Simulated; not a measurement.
## Trial inputs on Li3Sb

All trials start from this input:

```yaml
crystal:
  lattice:
    - [0.0, 3.2795, 3.2795]
    - [3.2795, 0.0, 3.2795]
    - [3.2795, 3.2795, 0.0]
  atoms:
    - { symbol: Li, position: [0.5, 0.5, 0.5] }
    - { symbol: Li, position: [0.25, 0.25, 0.25] }
    - { symbol: Li, position: [0.75, 0.75, 0.75] }
    - { symbol: Sb, position: [0.0, 0.0, 0.0] }
basis:
  ecutwfc: 420
kpoints:
  mp_grid: { grid: [4, 4, 4] }
hamiltonian:
  xc: pbe
scf:
  occupations: { method: gaussian, width: 0.1 }
output:
  forces: true
  stress: true
  eigenvalues: true
```

Command:

```bash
dft run input.yaml --threads 1 --pin off --max-ram 1331MiB --backend cpu --events-out ev --progress --plain --runs-dir out
```

The run converges in 7 SCF iterations on 8 irreducible k-points: pressure -0.09 GPa, gap on the sampled k-points 0.70 eV.

The inputs are trials, many of them unsound on purpose. Their numbers show the effect of the settings and aren't properties of the material. Each trial's input is given as a difference from the reference's; energies are extrapolated to zero smearing where there is one, and pressure is positive in compression.

Trial 1 (volume scaled):

```diff
 crystal:
   lattice:
-    - [0.0, 3.2795, 3.2795]
-    - [3.2795, 0.0, 3.2795]
-    - [3.2795, 3.2795, 0.0]
+    - [0.0, 3.4849887776, 3.4849887776]
+    - [3.4849887776, 0.0, 3.4849887776]
+    - [3.4849887776, 3.4849887776, 0.0]
-basis:
-  ecutwfc: 420
+basis: {}
 kpoints:
-  mp_grid: { grid: [4, 4, 4] }
+  mp_grid: { grid: [2, 2, 2] }
 hamiltonian:
+  pseudopotentials: { kind: nc }
 scf:
+  mixing: { algorithm: msr1, ndim: 6 }
+  initial_density: { chi_scale: 0, normalization: atom }
+  max_iter: 89
```

The run converges in 8 SCF iterations on 3 irreducible k-points: at 1088 eV, the cutoff that these potentials take when none is typed, pressure -2.66 GPa, gap on the sampled k-points 0.39 eV.

Trial 2:

```diff
 basis:
-  ecutwfc: 420
+  ecutwfc: 500
 kpoints:
-  mp_grid: { grid: [4, 4, 4] }
+  mp_grid: { grid: [1, 1, 1] }
 hamiltonian:
-  xc: pbe
+  xc: r2scan
 scf:
-  occupations: { method: gaussian, width: 0.1 }
+  occupations: { method: fermi_dirac, width: 0.64 }
+  mixing: { ndim: 2 }
+  initial_density: { chi_scale: 0, normalization: atom }
+  max_iter: 87
+relax:
+  adjacent_minimum: "off"
+  f_tol: 0.08
+  max_steps: 10
```

The relaxation ends after 1 step and 11 SCF iterations, 0.00 meV per atom in free energy under its start, at 17.64 Å³/atom: pressure 25.15 GPa. It warns that the SCF threshold is loose for the stress.

Trial 3:

```diff
 crystal:
   atoms:
-    - { symbol: Li, position: [0.5, 0.5, 0.5] }
-    - { symbol: Li, position: [0.25, 0.25, 0.25] }
-    - { symbol: Li, position: [0.75, 0.75, 0.75] }
-    - { symbol: Sb, position: [0.0, 0.0, 0.0] }
+    - { symbol: Li, position: [1.449, 1.458, 1.167] }
+    - { symbol: Li, position: [1.199, 1.208, 0.917] }
+    - { symbol: Li, position: [1.699, 1.708, 1.417] }
+    - { symbol: Sb, position: [0.949, 0.958, 0.667] }
 basis:
-  ecutwfc: 420
+  ecutwfc: 620
 kpoints:
-  mp_grid: { grid: [4, 4, 4] }
+  mp_grid: { grid: [5, 5, 1] }
 scf:
+  max_iter: 65
 output:
+  force: true
+md:
+  n_steps: 4
+  timestep: 1.0
+  ensemble: nvt_langevin
```

The program refuses the input:

```text
Error: YAML parse error: error: line 24 column 3: unknown field `force`, expected one of write_density, write_potential, write_potential_components, volumetric_format, write_bands, fatbands, populations, hubbard, elf, band_densities, bader, dos, optics, efg, charged_corrections, wannier …
```

Next try, without the unknown key:

```diff
 output:
-  force: true
```

The program refuses the input:

```text
Error: invalid value for `md.temperature`: is required — the nvt_* ensembles, npt_langevin and the maxwell_boltzmann velocity draw need a target temperature in K
```

Next try, with these keys changed back:

```diff
-md:
-  n_steps: 4
-  timestep: 1.0
-  ensemble: nvt_langevin
```

The run converges in 6 SCF iterations on 9 irreducible k-points: energy 446 meV per atom above the reference, pressure 3.80 GPa, largest force 0.070 eV/Å, gap on the sampled k-points 0.76 eV. It warns that the mesh lowers the symmetry.

Trial 4 (volume scaled):

```diff
 crystal:
   lattice:
-    - [0.0, 3.2795, 3.2795]
-    - [3.2795, 0.0, 3.2795]
-    - [3.2795, 3.2795, 0.0]
+    - [0.0, 3.1674947148, 3.1674947148]
+    - [3.1674947148, 0.0, 3.1674947148]
+    - [3.1674947148, 3.1674947148, 0.0]
 kpoints:
-  mp_grid: { grid: [4, 4, 4] }
+  mp_grid: { grid: [2, 2, 2] }
```

The run converges in 6 SCF iterations on 3 irreducible k-points: energy 388 meV per atom above the reference, pressure 7.01 GPa, gap on the sampled k-points 0.58 eV.